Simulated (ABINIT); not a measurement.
Crystal: SiRu.

```
CELL_PARAMETERS angstrom
4.70860 0.00000 0.00000
0.00000 4.70860 0.00000
0.00000 0.00000 4.70860
ATOMIC_POSITIONS crystal
Ru 0.12941 0.12941 0.12941
Ru 0.37059 0.87059 0.62941
Ru 0.62941 0.37059 0.87059
Ru 0.87059 0.62941 0.37059
Si 0.83758 0.83758 0.83758
Si 0.66242 0.16242 0.33758
Si 0.33758 0.66242 0.16242
Si 0.16242 0.33758 0.66242
```

The cell comes from a database or a generator and needn't be the stable form of this composition.

Base run:

| Item | Value |
| --- | --- |
| Program | ABINIT 10.8.3 (patched build) |
| Functional | PBE |
| Potentials or basis | JTH PAW PBE v2.0 |
| Cutoff | 408 eV |
| k mesh | 6 × 6 × 6 |
| Occupations | fermi-dirac, width 0.05 eV |
| Spin | no spin polarisation |

Its results: band gap on the k mesh 0.26 eV, indirect (least direct gap 0.32 eV); pressure 4.4 GPa; largest force 0.114 eV/Å.

**Question.** The run is repeated on the same cell with these changes: functional from PBE to PBEsol. What comes out?

**Answer.** Band gap on the k mesh 0.25 eV, indirect (least direct gap 0.32 eV); pressure -2.1 GPa; largest force 0.071 eV/Å.

PBEsol binds more tightly than PBE, so the same cell stands under less pressure.

Caveats: the PAW data sets were made with another functional, which shifts forces and pressure a little (some runs).

Not every run made on this cell is shown here.

Wall times with 8 atoms in the input: PBE single point, 5.5 min on one thread of Arm Neoverse V1; PBEsol band structure, 10 min on one thread of Arm Neoverse V2. Launch command: `abinit run.abi > log 2>&1`. This isn't a like-for-like benchmark. The hosts were shared with other jobs.
